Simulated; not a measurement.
# B2W: rattling a relaxed structure

It was relaxed at this level from a cell as deposited in COD.

Level of theory: DFT PBE, scalar-relativistic, plane waves, PAW. Settings: cutoff 420 eV, Γ-centred mesh 18×18×14 on the computed 3-atom cell, Gaussian smearing of 0.10 eV; no spin polarisation.

The cell below (3 atoms, space group P6/mmm (No. 191)) is relaxed within its symmetry.

```xyz
3
Lattice="3.0209 0.0000 0.0000 -1.5105 2.6162 0.0000 0.0000 0.0000 3.3632" Properties=species:S:1:pos:R:3 pbc="T T T"
B     0.0000    1.7441    1.6816
B     1.5105    0.8721    1.6816
W     0.0000    0.0000    0.0000
```

For the test a repeat of it with 6 atoms (edges 3.02, 3.36, 5.23 Å) was strained at random (σ = 1.5 % a component), the atoms were moved at random (σ = 0.05 Å), and all was relaxed again on a coarse 8×6×4 mesh (in the run’s order of axes) with 0.20 eV smearing, with no symmetry imposed.

Spin–orbit coupling, which can matter for W, is left out.

Problem. Does it come back?

Solution. It returns, within 1 meV/atom of the unmoved cell on that mesh and with the same symmetry when read at 0.1 Å (Pmmn at 0.01 Å, so small strains and shifts remain). So it is stable against the distortions that fit this cell and that this random move excites. Modes that don't fit the cell aren't tested. Another cell of B2W relaxed alike, in P6_3/mmc (a cell as deposited in COD), lies 257 meV/atom lower, so this cell isn't the stable form at this level.

Wall times, where recorded: PBE single point (6 atoms), 4.5 s; PBE cell relaxation (3 runs, 3 to 12 atoms), 38 s to 2 min each. They ran on one thread of Intel Xeon Platinum 8259CL (Skylake/Cascade Lake). Launch command: `dft run input.yaml --threads 1 --pin off --max-ram 2560MiB --backend cpu --events-out ev --progress --plain --runs-dir out`. This isn't a like-for-like benchmark. The hosts were shared, so the times are rough. The program was a development build.
